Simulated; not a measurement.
**Ir: the effect of functional**

Crystal: Ir.

```
Ir
1.0
     2.69521    0.00000    0.00000
    -1.34761    2.33412    0.00000
     0.00000    0.00000    4.37120
Ir
2
Cartesian
  0.0000 1.5561 1.0928
  1.3476 0.7780 3.2784
```

This isn't the form of Ir at room conditions, which is fcc.

The cell isn't the ideal one: volume scaled by 0.94.

Alike in all runs:

```yaml
Program: an electronic-structure code
Task: single point
Potentials_or_basis: all-electron LAPW, scalar-relativistic
Cutoff: 291 eV (chosen from the basis error)
Basis_error_allowed: 0.001 eV/atom
k_mesh: 11 × 11 × 6
Occupations: fermi-dirac, width 0.05 eV
Spin: no spin polarisation
```

**Question.** One run gave: pressure 4.7 GPa. Which functional did it use?
A. LDA
B. r2SCAN
C. PBEsol

**Answer.** A.

| functional | pressure (GPa) |
| --- | --- |
| LDA | 4.7 |
| PBEsol | 10.8 |
| r2SCAN | 15.4 |

Runs at the PBE level aren't shown here.

Timing: 3 timed runs behind this (inputs of 2 atoms) took 31 to 40 s of wall time each, on one thread of Intel Xeon at 2.7 GHz. The hosts were shared with other jobs. The program was a development build.
